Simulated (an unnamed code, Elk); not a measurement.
# Sc L2,3-edge absorption of ScPt

```
Sc Pt
1.0
     3.27000    0.00000    0.00000
     0.00000    3.27000    0.00000
     0.00000    0.00000    3.27000
Sc Pt
1 1
Direct
  0.50000 0.50000 0.50000
  0.00000 0.00000 0.00000
```

Atoms are numbered in the order listed.

The conventional cell has a = 3.270 Å, b = 3.270 Å, c = 3.270 Å, α = 90.00°, β = 90.00°, γ = 90.00°. Around Sc (atom 1) lie 8 Pt at 2.83 Å. Pt (atom 2) has 8 Sc at 2.83 Å as nearest neighbours.

The cell is COD entry 1537628, as deposited and not checked against the literature; nothing was relaxed.

Spin polarisation is left out, and whether a magnetic state lies lower isn't shown here.

Method: Elk 11.2.3 with local patches, DFT, PBE, all-electron APW+lo, Dirac cores, scalar-relativistic bands with second-variational spin-orbit coupling.

Sampling and basis: a Γ-centred 9×9×9 k mesh, Fermi–Dirac smearing of 0.272 eV, R·Kmax = 8 on the mean sphere radius, lmax = 10, no spin polarisation; the unnamed code's LAPW agrees with Elk's plain run of this crystal in finding no gap (where the two part, Elk's levels and gaps are left out); Elk's second-variational spin–orbit coupling lacks p1/2 local orbitals, so p splittings of heavy atoms come out low, by 10 to 20 %.

The Sc 2p shell is put among the bands by a local orbital, and Im ε is summed over dipole transitions between independent particles: no core hole and no many-body shifts, Lorentzian width 0.27 eV, then smoothed by a Gaussian of σ = 0.45 eV. The mean is that of the xx, yy and zz components. Energies count from the threshold (the core level to the lowest empty state), 381 eV on the Kohn–Sham scale; measured edges lie higher. Transitions from the deeper spin–orbit partner start 4.6 eV higher, and overlap the range shown. Heights depend on the basis, and the smearing of the occupations adds weight just under the threshold. Peak positions grow less certain, by 1 to 2 eV, past some 12 eV over an onset, and fine ripples come from the finite k mesh.

Intensity scaled to 100 at the maximum of the mean:

| E − threshold (eV) | mean |
| --- | --- |
| -1.5 | 4 |
| -0.9 | 6 |
| -0.4 | 12 |
| 0.1 | 24 |
| 0.6 | 47 |
| 1.2 | 71 |
| 1.7 | 83 |
| 2.2 | 85 |
| 2.8 | 93 |
| 3.3 | 100 |
| 3.8 | 86 |
| 4.4 | 69 |
| 4.9 | 60 |
| 5.4 | 60 |
| 5.9 | 64 |
| 6.5 | 67 |
| 7.0 | 67 |
| 7.5 | 71 |
| 8.1 | 67 |
| 8.6 | 55 |
| 9.1 | 45 |
| 9.7 | 39 |
| 10.2 | 33 |
| 10.7 | 30 |
| 11.3 | 29 |
| 11.8 | 30 |
| 12.3 | 28 |
| 12.8 | 25 |
| 13.4 | 25 |
| 13.9 | 27 |
| 14.4 | 27 |
| 15.0 | 26 |
| 15.5 | 25 |
| 16.0 | 24 |
| 16.6 | 22 |
| 17.1 | 18 |
| 17.6 | 17 |

Question: List the distinct peaks of the mean spectrum (prominence of 5 units or more within this range), on the full energy grid.

Answer: 3.3 eV (100), 7.7 eV (71).

Wall times with 2 atoms in the input: unnamed code, 39 s, on one thread of Arm Neoverse V1 (where recorded). Some hosts were shared, so the times are rough. The unnamed code was a development build.
